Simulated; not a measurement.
A plane-wave DFT run (scalar-relativistic PAW potentials unless the input names others): input and command.

```yaml
crystal:
  lattice:
    - [2.4272672306, 1.401383389, 4.42107004]
    - [-2.4272672306, 1.401383389, 4.42107004]
    - [0.0, -2.802766778, 4.42107004]
  atoms:
    - { symbol: Al, position: [0.3521909946, 0.3521909946, 0.3521909946] }
    - { symbol: Al, position: [0.1478090054, 0.1478090054, 0.1478090054] }
    - { symbol: Al, position: [0.6478090054, 0.6478090054, 0.6478090054] }
    - { symbol: Al, position: [0.8521909946, 0.8521909946, 0.8521909946] }
    - { symbol: O, position: [0.5559231414, 0.9440768586, 0.25] }
    - { symbol: O, position: [0.25, 0.5559231414, 0.9440768586] }
    - { symbol: O, position: [0.9440768586, 0.25, 0.5559231414] }
    - { symbol: O, position: [0.4440768586, 0.0559231414, 0.75] }
    - { symbol: O, position: [0.75, 0.4440768586, 0.0559231414] }
    - { symbol: O, position: [0.0559231414, 0.75, 0.4440768586] }
basis:
  ecutwfc: 420
kpoints:
  mp_grid: { grid: [6, 6, 6] }
hamiltonian:
  xc: pbe
  hubbard: { sites: [{ species: Al, l: p, u_eff: 20.0 }] }
scf:
  occupations: { method: gaussian, width: 0.02 }
  max_iter: 60
output:
  forces: true
  eigenvalues: true
  stress: true
```

```bash
dft run input.yaml --threads 2 --pin off --max-ram 5120MiB --backend cpu --events-out ev --progress --plain --runs-dir out
```

Abridged log:
```
Basis set: ecut = 420 eV, 1761 PW (Γ), exchange–correlation on 72×72×72 points (8 copies of the dense FFT grid, shifted against one another)
Bands: 34, of which v1, the nominal top of the filled ones, is band 24 counted from 1 (23 counted from 0)
Symmetry: 12 space group operations
k-points: 32 of 216
SCF iter   1: F=—  HF=-5543.541299 eV  |F-HF|=—  |Δ(HF+E_count)|=         —  Δρ=1.84e-1  dr2=2.83e1  ethr=3.10e-3  ⟨swp⟩=8.6  Hψ=6030  notcnv=0  defer=2
SCF iter   2: F=—  HF=-5534.944076 eV  |F-HF|=—  |Δ(HF+E_count)|=    8.60e0  Δρ=5.01e-2  dr2=1.35e0  ethr=3.10e-3  ⟨swp⟩=3.0  Hψ=2843  notcnv=0  defer=191
SCF iter   3: F=—  HF=-5534.842050 eV  |F-HF|=—  |Δ(HF+E_count)|=   1.02e-1  Δρ=2.71e-2  dr2=3.48e-1  ethr=2.81e-3  ⟨swp⟩=2.0  Hψ=1473  notcnv=0  defer=191
SCF iter   4: F=—  HF=-5534.887216 eV  |F-HF|=—  |Δ(HF+E_count)|=   4.52e-2  Δρ=1.94e-3  dr2=1.89e-3  ethr=7.24e-4  ⟨swp⟩=3.2  Hψ=1801  notcnv=0  defer=191
SCF iter   5: F=—  HF=-5534.890787 eV  |F-HF|=—  |Δ(HF+E_count)|=   3.57e-3  Δρ=3.11e-4  dr2=9.21e-5  ethr=3.95e-6  ⟨swp⟩=2.0  Hψ=1795  notcnv=0  defer=191
SCF iter   6: F=—  HF=-5534.890953 eV  |F-HF|=—  |Δ(HF+E_count)|=   1.67e-4  Δρ=7.70e-5  dr2=5.44e-6  ethr=1.92e-7  ⟨swp⟩=2.0  Hψ=1784  notcnv=0  defer=191
SCF iter   7: F=—  HF=-5534.890961 eV  |F-HF|=—  |Δ(HF+E_count)|=   7.94e-6  Δρ=1.45e-5  dr2=1.72e-7  ethr=1.13e-8  ⟨swp⟩=2.0  Hψ=1658  notcnv=0  defer=191
SCF iter   8: F=-5534.890961 eV  HF=-5534.890961 eV  |F-HF|=2.22e-9  |Δ(HF+E_count)|=   1.69e-7  Δρ=3.41e-6  dr2=8.67e-9  ethr=2.08e-10  ⟨swp⟩=12.0  Hψ=6388  notcnv=0
SCF 1 converged in 8 iterations: F = -5534.890961 eV  dr2 = 8.67e-9
SCF converged after 8 iterations
Free energy (F): -5534.890961 eV
Harris-Foulkes:  -5534.890961 eV  (|F-HF|=2.22e-9)
Internal energy: -5534.890961 eV  (E = F + TS)
E sigma→0 (E₀):  -5534.890961 eV
Fermi energy:    10.611769 eV
--- Forces (eV/Å), atoms counted from 1 ---
  atom   1  Al     0.00000000     0.00000000     0.67862774
  atom   2  Al     0.00000000     0.00000000    -0.67862774
  atom   3  Al     0.00000000     0.00000000    -0.67862774
  atom   4  Al     0.00000000     0.00000000     0.67862774
  atom   5  O     -0.12384477     0.00000000     0.00000000
  atom   6  O      0.06192239    -0.10725272     0.00000000
  atom   7  O      0.06192239     0.10725272     0.00000000
  atom   8  O      0.12384477     0.00000000     0.00000000
  atom   9  O     -0.06192239     0.10725272     0.00000000
  atom  10  O     -0.06192239    -0.10725272     0.00000000
--- Stress (GPa, compression-positive) ---
        5.178647       0.000000       0.000000
        0.000000       5.178647       0.000000
        0.000000       0.000000       6.094536
  P = ⅓ Tr σ = 5.4839 GPa (54.839 kbar)
Occupation matrices written to <dir>
```

Problem. What should be changed?

Solution. The fault is an enormous or negative U (hamiltonian.hubbard: not typed → {"sites": [{"species": "Al", "l": "p", "u_eff": 20.0}]}, the first being the value of the sound run). Setting it back cures it. The run converged all the same, with an energy at zero smearing 3.5 eV/atom above the reference's (the Hamiltonian itself differs), pressure 5.48 GPa, largest force 0.679 eV/Å, gap on the mesh 4.84 eV, so convergence alone doesn't show that an input is right. A reference run on usual settings, whose relaxation ended at this geometry, converged, and the end of its own relaxation has pressure -6.39 GPa, largest force 0.002 eV/Å, gap on the mesh 5.50 eV (its cell was held, or driven to that pressure on purpose).

The run took 4.8 s on 2 threads of Arm Neoverse V2, on a shared host, peak memory 0.43 GiB.